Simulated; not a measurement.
The system is P2Ru.

```
CELL_PARAMETERS angstrom
5.11690 0.00000 0.00000
0.00000 5.89150 0.00000
0.00000 0.00000 2.87090
ATOMIC_POSITIONS crystal
Ru 0.50000 0.50000 0.50000
Ru 0.00000 0.00000 0.00000
P 0.33830 0.87270 0.50000
P 0.66170 0.12730 0.50000
P 0.83830 0.62730 0.00000
P 0.16170 0.37270 0.00000
```

* Program: an electronic-structure code
* Task: single point
* Functional: PBE
* Potentials or basis: built-in PAW
* Cutoff: 420 eV (not typed: the program's choice for these potentials)
* k mesh: 5 × 5 × 9
* Occupations: fermi-dirac, width 0.05 eV
* Spin: no spin polarisation

On this cell: pressure 3.8 GPa; largest force 0.043 eV/Å; band gap on the k mesh 0.66 eV, indirect (least direct gap 1.01 eV).

The same run follows on a disturbed copy (atoms moved at random, drawn with an rms of 0.05 Å):

```xyz
6
Lattice="5.1169 0.0000 0.0000 0.0000 5.8915 0.0000 0.0000 0.0000 2.8709" Properties=species:S:1:pos:R:3 pbc="T T T"
Ru    2.5444    2.9749    1.4290
Ru   -0.0183   -0.0113    0.0682
P     1.7115    5.1306    1.4589
P     3.3877    0.7387    1.4556
P     4.3094    3.6879    0.0200
P     0.7638    2.1753   -0.0040
```

Task: What changes?

Result: The energy moves by +15.0 meV/atom; pressure 3.8 GPa; largest force 1.191 eV/Å; band gap on the k mesh 0.59 eV, indirect (least direct gap 0.98 eV).

Forces in eV/Å, atoms in the order of the input:
```
Ru  -0.131 -0.741  0.351
Ru   0.171  0.000 -0.706
P    0.267  0.094  0.064
P   -0.522  0.305  0.109
P   -0.939  0.102  0.006
P    1.154  0.240  0.176
```

Stress tensor (GPa, compression positive):
```
 3.38 -1.65 -0.31
-1.65  4.64 -0.02
-0.31 -0.02  3.50
```

Caveats: odd divisions of the mesh miss points on the zone boundary, where band edges often lie, so the gap on the mesh can be too wide.

A k mesh can miss the band edges.

Timing: of two timed runs behind this (PBE single point; inputs of 6 atoms), the shorter took 3 s of wall time and the longer 17 s, on 2 threads of Arm Neoverse V2. Launch command: `dft run input.yaml --threads 2 --pin off --max-ram 5120MiB --backend cpu --events-out ev --progress --plain --runs-dir out`. The hosts were shared, so the times are rough. The program was a development build.
